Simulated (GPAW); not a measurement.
Write an ASE script for GPAW 26.7.0 that does the following.

```
Task                : relaxation of cell and atoms
Functional          : PBEsol
Potentials or basis : PAW data sets generated in the run's folder for this functional
Cutoff              : 600 eV
Basis               : pw
k mesh              : 6 × 6 × 4
Occupations         : fermi-dirac, width 0.05 eV
Spin                : no spin polarisation
Target pressure     : 5 GPa
Maxiter             : 150
Optimizer           : BFGS
Fmax                : 0.02 eV/Å
Max steps           : 60
Target pressure     : 5 GPa
Convergence         : density=1e-05 forces=0.0001
```

The system is PtS2.

```
Pt S
1.0
     3.54320    0.00000    0.00000
    -1.77160    3.06850    0.00000
     0.00000    0.00000    5.03880
Pt S
1 2
Direct
  0.00000 0.00000 0.00000
  0.66667 0.33333 0.77300
  0.33333 0.66667 0.22700
```

The input as run:

run.py

```python
from ase import Atoms
from ase.filters import FrechetCellFilter
from ase.io import write
from ase.optimize import BFGS
from ase.units import GPa
from gpaw import GPAW, PW, setup_paths

setup_paths.insert(0, '.')

atoms = Atoms(['Pt', 'S', 'S'],
              cell=[[3.5432, 0.0, 0.0],
                    [-1.7716, 3.0685012107, 0.0],
                    [0.0, 0.0, 5.0388]],
              scaled_positions=[[0.0, 0.0, 0.0],
                                [0.6666666667, 0.3333333333, 0.773],
                                [0.3333333333, 0.6666666667, 0.227]],
              pbc=True)

calc = GPAW(mode=PW(600),
            xc='PBEsol',
            kpts={'size': (6, 6, 4), 'gamma': True},
            occupations={'name': 'fermi-dirac', 'width': 0.05},
            nbands=26,
            convergence={'density': 1e-05, 'forces': 0.0001},
            maxiter=150,
            txt='gpaw.txt')
atoms.calc = calc
opt = BFGS(FrechetCellFilter(atoms, scalar_pressure=5 * GPa), trajectory='relax.traj', logfile='-')
done = opt.run(fmax=0.02, steps=60)
calc.write('gs.gpw')
write('result.traj', atoms)
print('Converged:', done)
print('Cell:', atoms.cell.cellpar().round(4))
print('Volume:', round(atoms.get_volume(), 4))
print(atoms.get_scaled_positions().round(5))
```

Potentials or basis: PAW data sets generated in the run's folder for this functional, pw.

Launch:

```bash
$ gpaw-setup -f PBEsol Pt S
$ OMP_NUM_THREADS=1 python run.py
```

Results of the run:

```yaml
Relaxed_volume: 15.98 Å³/atom
Relaxed_cell: a = 3.558 Å, b = 3.558 Å, c = 4.373 Å, α = 90.00°, β = 90.00°, γ = 120.00°
Space_group_after_relaxing_to_0.05_Å: P-3m1 (No. 164)
Energy_change_on_relaxing_the_enthalpy_is_what_falls: -2.8 meV/atom
Ionic_steps: 13
Pressure_after_relaxing: 5.1 GPa
Largest_force_after_relaxing: 0.010 eV/Å
Band_gap_on_the_k_mesh: none (metal or under the smearing width)
```

Caveat: the real-space grid changes only in steps as the cell moves.

Run time: 4.6 min on 1 thread of Arm Neoverse V1, with other jobs on the host, peak memory 0.3 GiB.
